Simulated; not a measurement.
A first try at a supercell folding check of CuI, space group Fm-3m, using the program through its Python package.

`run_fold.py`
```python
'''A supercell of CuI must give the energy of the small cell.'''

import warnings

import dft as az


def main() -> None:
    warnings.simplefilter('ignore', az.DeckWarning)

    xtal = (
        az.Lattice.of((0.0, 2.862089, 2.862089), (2.862089, 0.0, 2.862089), (2.862089, 2.862089, 0.0))
        .atom('Cu', (0.0, 0.0, 0.0))
        .atom('I', (0.5, 0.5, 0.5))
    )

    # the mesh shrinks as the cell grows, so that all cells sample the same points
    mesh = (4, 4, 4)
    rows = []
    for repeats in [(1, 1, 1), (1, 2, 1), (2, 2, 1)]:
        job = xtal.supercell(*repeats).calculation()
        job = job.functional('pbe')
        job = job.occupations('Fixed')
        job = job.scf(tolerance=1e-08)
        job = job.kpoints(*(k // n for k, n in zip(mesh, repeats)))
        data = job.run().report
        n = len(data['lattice']['sites'])
        rows.append((repeats, n, data['free_energy_ev'] / n, data['fermi_energy_ev'], data['n_kpoints'], data['n_symmetry_ops']))
    for row in rows:
        print('; '.join(f'{name} = {round(v, 4) if isinstance(v, float) else v}' for name, v in zip(['repeats', 'atoms', 'F/atom eV', 'Fermi level eV', 'k-points', 'symmetry operations'], row)))


if __name__ == '__main__':
    main()
```

Running `python run_fold.py` prints:
```text
RunWarning: iter 1: σ=0 fill of 18 bands saw a band overlap (occupied 10.6413 eV > unoccupied 10.1699 eV) — on an unconverged iterate often a transient of an unconverged empty band; one that stands at the close is told there (band_overlap_at_count); if the run fails to converge, the spectrum is likely genuinely metallic at σ=0 — use a smearing of finite width or the tetrahedron method (which not every kind of run takes: see the entry of scf.occupations.method in the input reference), with at least one empty band (raise scf.n_extra_bands, or leave it out; where the count is already the smallest k-point's plane-wave count, raise basis.ecutwfc first)
RunWarning: the bands overlap at the fill by count (18 filled at each k-point of a channel): the highest filled level, 10.668808 eV at k-index 2, stands 0.4946 eV over the lowest empty one, 10.174243 eV at k-index 6, so that a fill of the lowest levels lies lower and no gap is reported. A metal, or a carrier in a host's bands, wants a smearing of finite width or the tetrahedron method (`scf.occupations.method`). A defect's level that its images broaden is meant whole, and this fill is then the right one; a shifted mesh or single k-points narrow the overlap
Traceback (most recent call last):
  File "run_fold.py", line 34, in <module>
    main()
    ~~~~^^
  File "run_fold.py", line 26, in main
    data = job.run().report
           ~~~~~~~^^
  ...
dft.NonConvergedError: did not converge after 100 iterations: dr2 = 9.96e-4 (threshold 1.00e-8), under the density mixer `msr1`, which `scf.mixing.algorithm: auto` chose by the deck's other keys (type `scf.mixing.algorithm: msr1` to keep it); at k-index 2, counted from 0 in this SCF's own list of k-points, the highest band that the last eigensolve's fill by count filled, 10.586710 eV, and the lowest that it left empty, 10.586803 eV, lay 9.274e-5 eV apart, the closest at any k-point: where those lie closer than the levels still move from one iteration to the next, and no symmetry of the run holds them equal, such a fill need not settle, and opposed starting moments at zero total moment, or else a narrow smearing, may settle it (`scf.occupations.method`, Limitations, in the input reference); raise `scf.max_iter`, which need not help a stalled SCF, or adjust the mixing (`scf.mixing`) or, under a smearing, its width (`scf.occupations.width`, in either direction: another width is another result); this SCF holds its density and magnetisation to the symmetry operations that it keeps, and cannot end on a state that breaks one of them: if the state sought breaks one, re-run with [...]
```
(Warnings from the package without file and line, shortened, repeats left out; library frames cut from the traceback.)

What is wrong, and how is it mended?

The fault: fixed occupations, though the bands overlap at this level of theory. The correction:

`run_fold.py`
```python
'''A supercell of CuI must give the energy of the small cell.'''

import warnings

import dft as az


def main() -> None:
    warnings.simplefilter('ignore', az.DeckWarning)

    xtal = (
        az.Lattice.of((0.0, 2.862089, 2.862089), (2.862089, 0.0, 2.862089), (2.862089, 2.862089, 0.0))
        .atom('Cu', (0.0, 0.0, 0.0))
        .atom('I', (0.5, 0.5, 0.5))
    )

    # the mesh shrinks as the cell grows, so that all cells sample the same points
    mesh = (4, 4, 4)
    rows = []
    for repeats in [(1, 1, 1), (1, 2, 1), (2, 2, 1)]:
        job = xtal.supercell(*repeats).calculation()
        job = job.functional('pbe')
        job = job.occupations('fermi_dirac', width=0.1)
        job = job.scf(tolerance=1e-08)
        job = job.kpoints(*(k // n for k, n in zip(mesh, repeats)))
        data = job.run().report
        n = len(data['lattice']['sites'])
        rows.append((repeats, n, data['free_energy_ev'] / n, data['fermi_energy_ev'], data['n_kpoints'], data['n_symmetry_ops']))
    for row in rows:
        print('; '.join(f'{name} = {round(v, 4) if isinstance(v, float) else v}' for name, v in zip(['repeats', 'atoms', 'F/atom eV', 'Fermi level eV', 'k-points', 'symmetry operations'], row)))


if __name__ == '__main__':
    main()
```

After the fix:

```console
$ python run_fold.py
repeats = (1, 1, 1); atoms = 2; F/atom eV = -7068.9384; Fermi level eV = 10.6948; k-points = 8; symmetry operations = 48
repeats = (1, 2, 1); atoms = 4; F/atom eV = -7068.9384; Fermi level eV = 10.6948; k-points = 8; symmetry operations = 24
repeats = (2, 2, 1); atoms = 8; F/atom eV = -7068.9384; Fermi level eV = 10.6948; k-points = 8; symmetry operations = 32
```

Notes:
- Absolute energies stand on the zero of these potentials, so only differences at equal settings mean something.
- The run is spin-unpolarised.
- This is a high-temperature or high-pressure form, not the ambient phase.
- Without a Hubbard U or exact exchange, semilocal functionals often make such 3d compounds metallic or too weakly gapped.
- The structure comes from a database of computed cells and needn't be a stable or known phase.
- The count of operations in a supercell holds its pure translations too, and an uneven repeat can lower the point group.
- The whole script took 4.9 s on 1 thread of Intel(R) Xeon(R) 6975P-C (Granite Rapids), on a shared host, peak memory 0.56 GiB.

(Lines on the test bed's own set-up are left out of the output.)
